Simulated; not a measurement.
## A run on Si that went wrong

Intended: Si, PBE, plane waves and PAW. The input:

```yaml
crystal:
  lattice:
    - [-3.3109, 3.3109, 3.3109]
    - [3.3109, -3.3109, 3.3109]
    - [3.3109, 3.3109, -3.3109]
  atoms:
    - { symbol: Si, position: [0.206, 0.206, 0.206] }
    - { symbol: Si, position: [0.5, 0.0, 0.294] }
    - { symbol: Si, position: [0.294, 0.5, 0.0] }
    - { symbol: Si, position: [0.0, 0.294, 0.5] }
    - { symbol: Si, position: [0.794, 0.794, 0.794] }
    - { symbol: Si, position: [0.5, 0.0, 0.706] }
    - { symbol: Si, position: [0.706, 0.5, 0.0] }
    - { symbol: Si, position: [0.0, 0.706, 0.5] }
basis:
  ecutwfc: 420
kpoints:
  mp_grid: { grid: [8, 8, 8] }
hamiltonian:
  xc: pbe
scf:
  occupations: { method: gaussian, width: 0.1 }
output:
  forces: true
  stress: true
  eigenvalues: true
magnetization:
  spin_orbit: true
```

Command:

```bash
dft run input.yaml --threads 2 --pin off --max-ram 5120MiB --backend cpu --events-out ev --progress --plain --runs-dir out
```

The program printed:

```text
Error: inconsistent input (magnetization.spin_orbit, magnetization.noncollinear): true requires noncollinear: true — spin–orbit coupling acts on 2-spinor wavefunctions; set both flags
```

**Question.** What is wrong, and how is it cured?

**Answer.** The fault is spin-orbit coupling without non-collinear spin. The coupling acts on two-component spinors. The cure is the spin-orbit key removed, as no coupling was intended (to keep it, non-collinear spin must be switched on).

With the mended input the run converges and gives a pressure of 0.96 GPa, a largest force of 0.179 eV/Å, no gap.

The mended run took 14 s on 2 threads of AMD EPYC (Zen 3), on a shared host, peak memory 0.46 GiB.

This form isn't the element's structure at ambient conditions.